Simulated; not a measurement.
# GaPt: energy from the work of forces and stress

```yaml
crystal:
  lattice:
    - [4.92187, 0.00000, 0.00000]
    - [0.00000, 4.92187, 0.00000]
    - [0.00000, 0.00000, 4.92187]
  atoms:
    - { symbol: Ga, position: [0.09298, 0.09298, 0.09298] }
    - { symbol: Ga, position: [0.40702, 0.90702, 0.59298] }
    - { symbol: Ga, position: [0.90702, 0.59298, 0.40702] }
    - { symbol: Ga, position: [0.59298, 0.40702, 0.90702] }
    - { symbol: Pt, position: [0.39943, 0.39943, 0.39943] }
    - { symbol: Pt, position: [0.10057, 0.60057, 0.89943] }
    - { symbol: Pt, position: [0.60057, 0.89943, 0.10057] }
    - { symbol: Pt, position: [0.89943, 0.10057, 0.60057] }
```

Method: DFT PBE, scalar-relativistic, plane waves, PAW.

Plane waves to 420 eV, a k mesh through Γ of 8×8×8 on the computed 8-atom cell and Gaussian smearing (0.10 eV); no spin polarisation.

At the start the stress (GPa, compression positive, xx yy zz yz xz xy) is 5.42 5.42 5.42 0.00 0.00 0.00 and the forces (eV/Å) are Ga1 (0.02, 0.02, 0.02); Ga2 (-0.02, -0.02, 0.02); Ga3 (-0.02, 0.02, -0.02); Ga4 (0.02, -0.02, -0.02); Pt5 (-0.01, -0.01, -0.01); Pt6 (0.01, 0.01, -0.01); Pt7 (0.01, -0.01, 0.01); Pt8 (-0.01, 0.01, 0.01). Each variant moves atoms by u and then strains the cell by ε, so an atom ends at (r + u)(1 + ε); shears are tensor components, each standing twice in ε. The starting volume is 119.23 Å³.

Variant 1: strain (xx yy zz yz xz xy, %) -1.14 -1.14 -1.14 0.00 0.00 0.00, moves (Å) Ga1 (0.204, 0.204, 0.204); Ga2 (-0.204, -0.204, 0.204); Ga3 (-0.204, 0.204, -0.204); Ga4 (0.204, -0.204, -0.204); Pt5 (0.010, 0.010, 0.010); Pt6 (-0.010, -0.010, 0.010); Pt7 (-0.010, 0.010, -0.010); Pt8 (0.010, -0.010, -0.010). There the stress is 24.53 24.53 24.53 0.00 0.00 0.00 GPa and the forces (eV/Å) are Ga1 (-2.41, -2.41, -2.41); Ga2 (2.41, 2.41, -2.41); Ga3 (2.41, -2.41, 2.41); Ga4 (-2.41, 2.41, 2.41); Pt5 (1.19, 1.19, 1.19); Pt6 (-1.19, -1.19, 1.19); Pt7 (-1.19, 1.19, -1.19); Pt8 (1.19, -1.19, -1.19).

Variant 2: strain (xx yy zz yz xz xy, %) 0.01 0.01 0.01 0.00 0.00 0.00, moves (Å) Ga1 (0.088, 0.088, 0.088); Ga2 (-0.088, -0.088, 0.088); Ga3 (-0.088, 0.088, -0.088); Ga4 (0.088, -0.088, -0.088); Pt5 (0.085, 0.085, 0.085); Pt6 (-0.085, -0.085, 0.085); Pt7 (-0.085, 0.085, -0.085); Pt8 (0.085, -0.085, -0.085). There the stress is 8.23 8.23 8.23 0.00 0.00 0.00 GPa and the forces (eV/Å) are Ga1 (-0.59, -0.59, -0.59); Ga2 (0.59, 0.59, -0.59); Ga3 (0.59, -0.59, 0.59); Ga4 (-0.59, 0.59, 0.59); Pt5 (-0.53, -0.53, -0.53); Pt6 (0.53, 0.53, -0.53); Pt7 (0.53, -0.53, 0.53); Pt8 (-0.53, 0.53, 0.53).

Variant 3: strain (xx yy zz yz xz xy, %) 1.48 1.48 1.48 0.00 0.00 0.00, moves (Å) Ga1 (0.023, 0.023, 0.023); Ga2 (-0.023, -0.023, 0.023); Ga3 (-0.023, 0.023, -0.023); Ga4 (0.023, -0.023, -0.023); Pt5 (-0.009, -0.009, -0.009); Pt6 (0.009, 0.009, -0.009); Pt7 (0.009, -0.009, 0.009); Pt8 (-0.009, 0.009, 0.009). There the stress is -2.48 -2.48 -2.48 0.00 0.00 0.00 GPa and the forces (eV/Å) are Ga1 (-0.19, -0.19, -0.19); Ga2 (0.19, 0.19, -0.19); Ga3 (0.19, -0.19, 0.19); Ga4 (-0.19, 0.19, 0.19); Pt5 (0.00, 0.00, 0.00); Pt6 (0.00, 0.00, 0.00); Pt7 (0.00, 0.00, 0.00); Pt8 (0.00, 0.00, 0.00).

**Question.** Estimate each change of free energy from forces and stresses by the trapezoid rule along the path (r + tu)(1 + tε), t from 0 to 1, and compare with the computed change.

**Answer.** The derivative of the energy along the path is −F·u(1 + tε) for the atoms and −V σ(1 + tε)⁻¹ : ε for the cell, with F, σ and V taken at t (σ positive in compression; 1 eV/Å³ = 160.2 GPa). Averaging t = 0 and t = 1 gives, in meV per atom:
```tsv
variant	work on atoms	work on cell	sum	computed
1	353.6	46.6	400.2	349.3
2	72.3	-0.2	72.1	71.7
3	2.9	-5.9	-3.0	-2.2
```

The rule is exact for a quadratic energy surface and overshoots a term ct³ by c/2, so the difference between the last two columns measures the net anharmonic part along the path (terms of opposite sign can cancel, and the finite basis adds a little): 1 to 35 % here.

Spin–orbit coupling is left out, which can shift energies with elements as heavy as these.

Time and hardware: 4 timed runs behind this (PBE single point; inputs of 8 atoms) took 28 to 41 s of wall time each, on one thread (processor not recorded). Launch command: `dft run input.yaml --threads 1 --pin off --max-ram 2560MiB --backend cpu --events-out ev --progress --plain --runs-dir out`. The program was a development build.
